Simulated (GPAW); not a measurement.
# Cu (Fm-3m) in GPAW: notebook, part 3 of 3

GPAW 26.7.0.

**6. Equation of state, BLYP+D3**

The input, run.py:

```python
from ase.calculators.mixing import SumCalculator
from ase.eos import EquationOfState
from ase.io import Trajectory
from ase.spacegroup import crystal
from ase.units import GPa
from dftd3.ase import DFTD3
from gpaw import GPAW, PW, setup_paths

setup_paths.insert(0, '.')

# Cu 4a
atoms = crystal(['Cu'],
                basis=[[0.0, 0.0, 0.0]],
                spacegroup=225, setting=1,  # Fm-3m
                cellpar=[3.615, 3.615, 3.615, 90.0, 90.0, 90.0],
                primitive_cell=True)

traj = Trajectory('eos.traj', 'w')
volumes, energies = [], []
for x in [0.94, 0.96, 0.98, 1.0, 1.02, 1.04, 1.06]:
    a = atoms.copy()
    a.set_cell(atoms.cell * x**(1 / 3), scale_atoms=True)
    calc = GPAW(mode=PW(600),
                xc='BLYP',
                kpts={'size': (13, 13, 13), 'gamma': True},
                occupations={'name': 'fermi-dirac', 'width': 0.05},
                nbands=14,
                convergence={'density': 1e-05, 'energy': 1e-05},
                eigensolver='davidson',
                maxiter=150,
                txt=f'eos-{x:.2f}.txt')
    a.calc = SumCalculator([calc, DFTD3(method='blyp', damping='d3zero')])
    energies.append(a.get_potential_energy())
    volumes.append(a.get_volume())
    p = -a.get_stress()[:3].mean() / GPa
    calc.write(f'eos-{x:.2f}.gpw')
    traj.write(a)
    print(f'{x:.2f} {volumes[-1]:10.4f} A^3 {energies[-1]:14.6f} eV {p:9.3f} GPa', flush=True)

v0, e0, B = EquationOfState(volumes, energies, eos='birchmurnaghan').fit()
print(f'V0 = {v0:.4f} A^3, E0 = {e0:.6f} eV, B0 = {B / GPa:.2f} GPa')
```

Potentials or basis: PAW data sets generated in the run's folder for this functional, pw.

On the command line:

```
$ gpaw-setup -f BLYP Cu
$ OMP_NUM_THREADS=1 python run.py
```

What it wrote:

```text
__  _  _
 | _ |_)|_||  |
 |__||  | ||/\| - 26.7.0

Input parameters:
  mode=PW(ecut=600.0),
  convergence={'density': 1e-05, 'energy': 1e-05},
  eigensolver=Davidson(niter=2),
  kpts=MonkhorstPack(size=(13, 13, 13), gamma=True),
  maxiter=150,
  nbands=14,
  occupations=Occupations(name='fermi-dirac', width=0.05),
  xc=XC(name='BLYP')

Diagonalizing LCAO Hamiltonian
Converting LCAO to pw mode

       Cu

Atoms  # Å, Bohr magnetons
|   | symbol |        x |        y |        z |    initial magnetic moments |
|---|--------|----------|----------|----------|-----------------------------|
| 0 |     Cu | 0.000000 | 0.000000 | 0.000000 | ( 0.0000,  0.0000,  0.0000) |

Unit cell  # Å
| periodic |        x |        y |        z |  lengths |    angles |
|----------|----------|----------|----------|----------|-----------|
|      yes | 0.000000 | 1.770602 | 1.770602 | 2.504009 | 60.000000 |
|      yes | 1.770602 | 0.000000 | 1.770602 | 2.504009 | 60.000000 |
|      yes | 1.770602 | 1.770602 | 0.000000 | 2.504009 | 60.000000 |

Number of symmetries: 48
Symmetry operations  # r_c * U_cc + t_c -> r_c
|    | kind |            matrix            |
[... 169 lines left out ...]

Converged in 9 steps
Energy contributions relative to reference atoms: (reference = -45031.247701)

Energy contributions:
  Kinetic:          -2.514607
  Coulomb:           1.211695
  Zero:             -0.017285
  External:          0.000000
  Xc:               -1.504441
  Entropy:          -0.002539
  Spinorbit:         0.000000
  ----------------------------
  Free energy:      -2.827177
  Extrapolated:     -2.825908

dipole moment: (-7.739770, -7.739770, -7.739770)  # |e|*Ang

Fermi level: 9.583
Eigenvalues  # (at kpt = [0.000, 0.000, 0.000])
| band index |      eig [eV] | occ [0-2] |
|------------|---------------|-----------|
|          0 |        -0.417 |     2.000 |
|          1 |         6.053 |     2.000 |
|          2 |         6.053 |     2.000 |
|          3 |         6.053 |     2.000 |
|          4 |         6.953 |     2.000 |
|          5 |         6.953 |     2.000 |
|          6 |        33.470 |     0.000 |
|          7 |        35.847 |     0.000 |
|          8 |        35.847 |     0.000 |
|          9 |        35.847 |     0.000 |
|         10 |        38.163 |     0.000 |
|         11 |        38.163 |     0.000 |
|         12 |        38.163 |     0.000 |
|         13 |        42.553 |     0.000 |

No gap
No difference between direct/indirect transitions

Stress tensor  # eV/Ang^3
|         x |         y |         z |
|-----------|-----------|-----------|
| -0.136935 |  0.000000 |  0.000000 |
|  0.000000 | -0.136935 | -0.000000 |
|  0.000000 | -0.000000 | -0.136935 |

# Writing to eos-0.94.gpw (mode='')
```

stdout:

```text
0.94    11.1018 A^3      -3.871508 eV     1.783 GPa
0.96    11.3380 A^3      -3.872015 eV    -1.710 GPa
0.98    11.5742 A^3      -3.867637 eV    -4.777 GPa
1.00    11.8104 A^3      -3.858985 eV    -7.473 GPa
1.02    12.0466 A^3      -3.846596 eV    -9.847 GPa
1.04    12.2828 A^3      -3.830915 eV   -11.929 GPa
1.06    12.5190 A^3      -3.812340 eV   -13.750 GPa
V0 = 11.2414 A^3, E0 = -3.872430 eV, B0 = 165.54 GPa
```

eos-0.96.txt:

```text
SCF iterations
|iter     | |      energy | eigst |  dens |
|---------|-|-------------|-------|-------|
|iter:   1| |   -3.630358 | -0.44 |       |
|iter:   2| |   -3.345851 | -2.47 | -0.95 |
|iter:   3| |   -2.878231 | -1.70 | -1.05 |
|iter:   4| |   -2.864893 | -4.29 | -1.89 |
|iter:   5| |   -2.855461 | -3.75 | -2.00 |
[... 36 lines left out ...]
|         10 |        37.517 |     0.000 |
|         11 |        37.517 |     0.000 |
|         12 |        37.517 |     0.000 |
|         13 |        41.905 |     0.000 |

No gap
No difference between direct/indirect transitions

Stress tensor  # eV/Ang^3
|         x |         y |         z |
|-----------|-----------|-----------|
| -0.109331 |  0.000000 |  0.000000 |
|  0.000000 | -0.109331 |  0.000000 |
|  0.000000 |  0.000000 | -0.109331 |

# Writing to eos-0.96.gpw (mode='')
```

What came out:

| Item | Value |
| --- | --- |
| Equilibrium volume | 11.24 Å³/atom |
| Bulk modulus | 165 GPa |
| Pressure derivative of the bulk modulus | 5.2 |

Energy against volume, from the lowest point:
```
volume (Å³/atom)  energy (meV/atom)
          11.102               0.51
          11.338               0.00
          11.574               4.37
          11.810              13.01
          12.047              25.39
          12.283              41.05
          12.519              59.60
```

Caveat: with these Cu and Au data sets, volumes or pressures lay over 1.5 % or 2 GPa off other programs in two to four cells of ten.

**7. The runs side by side**

| task | level | potentials or basis | k mesh | cutoff (eV) | hybrids on these orbitals | eigensolver | mesh quality | V0 of scaled cells (Å³/atom) | B0 (GPa) |
| --- | --- | --- | --- | --- | --- | --- | --- | --- | --- |
| equation of state | PBEint | PAW data sets generated in the run's folder for this functional, pw | 13 × 13 × 13 | 600 | - | - | not flagged | 11.65 | 155 |
| equation of state | BP86+D3 | PAW data sets generated in the run's folder for this functional, pw | 13 × 13 × 13 | 600 | - | - | not flagged | - | - |
| one-shot levels on a semilocal density | LDA | the program's PAW data sets (release 1.2.1) made for this functional, pw | 8 × 8 × 8 | 500 | ["HSE06", "PBE0", "EXX"] | - | coarse | - | - |
| equation of state | LDA | PAW data sets generated in the run's folder for this functional, pw | 13 × 13 × 13 | 600 | - | - | not flagged | - | - |
| equation of state | BLYP+D3 | PAW data sets generated in the run's folder for this functional, pw | 13 × 13 × 13 | 600 | - | davidson | not flagged | 11.24 | 165 |

Alike in all rows: no spin polarisation; cell as given; smearing fermi-dirac 0.05 eV.

Caveats: some runs use coarse meshes; with these Cu and Au data sets, volumes or pressures lay over 1.5 % or 2 GPa off other programs in two to four cells of ten; the minimum lies near or beyond the end of the volumes run (some runs); the cutoff is short for stress and forces, so pressures can be off by a GPa or more (some runs); one-shot exact exchange on a metal's smeared states is rough (some runs).

Total energies depend on the potentials used, so only differences within one code and one set of settings carry meaning.
